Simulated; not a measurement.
FeO (Wuestite):

```
Fe O
1.0
     1.51882    0.87689    2.51958
    -1.51882    0.87689    2.51958
     0.00000   -1.75378    2.51958
Fe O
1 1
Direct
  0.00000 0.00000 0.00000
  0.50000 0.50000 0.50000
```

Base run:

| Property | Result |
| --- | --- |
| Program | unnamed code |
| Functional | PBEsol |
| Potentials or basis | all-electron LAPW, scalar-relativistic |
| Cutoff | 348 eV (chosen from the basis error) |
| Basis error allowed | 0.001 eV/atom |
| k mesh | 11 × 11 × 11 |
| Occupations | fermi-dirac, width 0.05 eV |
| Spin | collinear spin, ferromagnetic start |
| Starting moments | [3.0, 0.0] μB |

Its results: band gap on the k mesh none (metal or under the smearing width); pressure -9.5 GPa.

Problem. The run is repeated on the same cell with these changes: spin from collinear spin, ferromagnetic start to no spin polarisation. What comes out?

Solution. Band gap on the k mesh none (metal or under the smearing width); pressure -34.4 GPa.

Caveats: semilocal functionals often make such compounds metallic where correlation or magnetic order opens a gap, which also shifts bond lengths; a cell with one magnetic atom can't hold antiferromagnetic order, which such compounds often take (some runs); the pressure on the cell as given is tens of GPa (some runs).

Timing: of two timed runs behind this (PBEsol single point; inputs of 2 atoms), the shorter took 10 s of wall time and the longer 27 s, on 2 threads of Arm Neoverse V2. Launch command: `dft run input.yaml --threads 2 --pin off --max-ram 6144MiB --backend cpu --events-out ev --progress --plain --runs-dir out`. The hosts were shared with other jobs. The program was a development build.
